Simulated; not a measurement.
The system is NiO2.

```
CELL_PARAMETERS angstrom
2.79878 0.00000 0.00000
-1.39939 2.42382 0.00000
0.00000 0.00000 4.61827
ATOMIC_POSITIONS crystal
Ni 0.00000 0.00000 0.50000
O 0.33333 0.66667 0.29396
O 0.66667 0.33333 0.70604
```

The cell comes from a database or a generator and needn't be the stable form of this composition.

Base run:

```yaml
Program: an electronic-structure code
Functional: PBE
Potentials_or_basis: built-in PAW
Cutoff: "420 eV (not typed: the program's choice for these potentials)"
k_mesh: 11 × 11 × 6
Occupations: fermi-dirac, width 0.05 eV
Spin: collinear spin, ferromagnetic start
Starting_moments: "[1.0, 0.0, 0.0] μB"
```

Its results: band gap on the k mesh 0.96 eV, indirect (least direct gap 1.22 eV); pressure 2.9 GPa; net moment 0.00 μB per cell; largest force 0.042 eV/Å.

The run is repeated on the same cell with these changes: functional from PBE to LDA. What comes out?

Band gap on the k mesh 0.81 eV, indirect (least direct gap 1.09 eV); pressure -11.3 GPa; net moment 0.00 μB per cell; largest force 0.874 eV/Å.

LDA binds more tightly than PBE, so the same cell stands under less pressure.

Caveats: the starting moments weren't kept; the PAW data sets come from PBE, with cores solved anew for the run's functional, which leaves a small shift of forces and pressure (some runs).

A k mesh can miss the band edges.

Wall-clock times with 3 atoms in the input: PBE band structure, 13 s; LDA band structure, 16 s. They ran on one thread of Intel Xeon at 2.3 GHz. Launch command: `dft run input.yaml --threads 1 --pin off --max-ram 3584MiB --backend cpu --events-out ev --progress --plain --runs-dir out`. Each time covers all that its run computed. The hosts were shared with other jobs. The program was a development build.
